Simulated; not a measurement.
**CsTaWO6 (Imma): the band gap by level of theory**

All numbers come from an electronic-structure code. The values are computed, non-magnetic, and not measurements.

An 18-atom cell of CsTaWO6 (Imma) from a materials database, relaxed with r2SCAN. Cs has 18 O at 3.21–3.75 Å; Ta has 6 O at 1.96–1.98 Å; W has 6 O at 1.90–1.92 Å; O has 2 W at 1.92 Å and 3 Cs at 3.33–3.75 Å; O has 2 Ta at 1.96 Å and 3 Cs at 3.21–3.72 Å; O has 1 W at 1.90 Å and 1 Ta at 1.98 Å and 3 Cs at 3.27–3.74 Å.

Space group Imma (No. 74). a = 7.310 Å, b = 7.375 Å, c = 10.402 Å, α = 90.00°, β = 90.00°, γ = 90.00°
```csv
atom,site,symmetry,x,y,z
Cs,4e,mm2,0.0000,0.7500,0.8724
Ta,4b,2/m..,0.5000,0.5000,0.0000
W,4d,.2/m.,0.7500,0.2500,0.7500
O,4e,mm2,0.0000,0.2500,0.8076
O,4e,mm2,0.5000,0.7500,0.9365
O,16j,1,0.6894,0.9315,0.1276
```

Relaxed lattice by functional, symmetry kept:
```csv
functional,k mesh,a (Å),b (Å),c (Å),volume (Å³/atom)
PBE,4×4×4,7.375,7.444,10.497,16.01
r2SCAN,4×4×4,7.310,7.375,10.402,15.58
```

Gaps on the r2SCAN cell, each the least over its mesh and the special points:
```
  level  k mesh  gap (eV)      kind            edges  least direct gap (eV)
    PBE   6×6×6      2.96  indirect  Γ–Y₀ (0.90) → Γ                   3.06
PBE+SOC   6×6×6      2.85  indirect  Γ–Y₀ (0.92) → Γ                   2.98
 r2SCAN   6×6×6      3.26  indirect  Γ–Y₀ (0.92) → Γ                   3.36
  HSE06   4×4×4      4.22  indirect  Γ–Y₀ (0.92) → Γ                   4.33
   PBE0   4×4×4      4.98  indirect  Γ–Y₀ (0.92) → Γ                   5.08
```
PBE: smearing of 0.02 eV; the others have fixed occupations.
Wave cutoffs: 420 eV, 500 eV (r2SCAN).
Points off the special ones are mesh points or PBE's searched band edges, reused at the other levels.

With HSE06 the valence top lies at Γ–Y₀ (0.92 of the way from Γ) and the conduction bottom at Γ, 4.22 eV higher; the smallest vertical gap, at X, is 4.33 eV. Spin-orbit coupling changes the PBE gap by -0.11 eV, to 2.85 eV.

r2SCAN covers 23 % of the step from PBE to HSE06. Spin-orbit coupling moves the least or the direct gap by up to 0.11 eV, so it has to be included where a tenth of an eV counts. All these functionals give a gap of the same kind, indirect.

r2SCAN (ground state on 4×4×4): The clamped-ion dielectric constant comes out as 4.98, 4.74 and 4.82 along x, y and z. Born charges, averaged over directions: Cs +1.40, Ta +8.44, W +9.37, O -3.32 to -3.16 e. The program notes that the ground state's band table doesn't vouch for all the bands that the response reads.

Only the levels marked +SOC include spin-orbit coupling.

Timing: 8 timed runs behind this (inputs of 18 atoms) took 23 s to 3.8 min of wall time each (median 42 s), on one NVIDIA H100 GPU, with 4 threads of AMD EPYC 7R13 (Zen 3). For example: PBE band structure, 23 s; r2SCAN single point, 24 s; r2SCAN relaxation, 40 s; PBE relaxation, 43 s; HSE06 single point, 3.3 min; PBE0 single point, 3.8 min. This isn't a like-for-like benchmark. The hosts were shared, so the times are rough. The program was a development build.
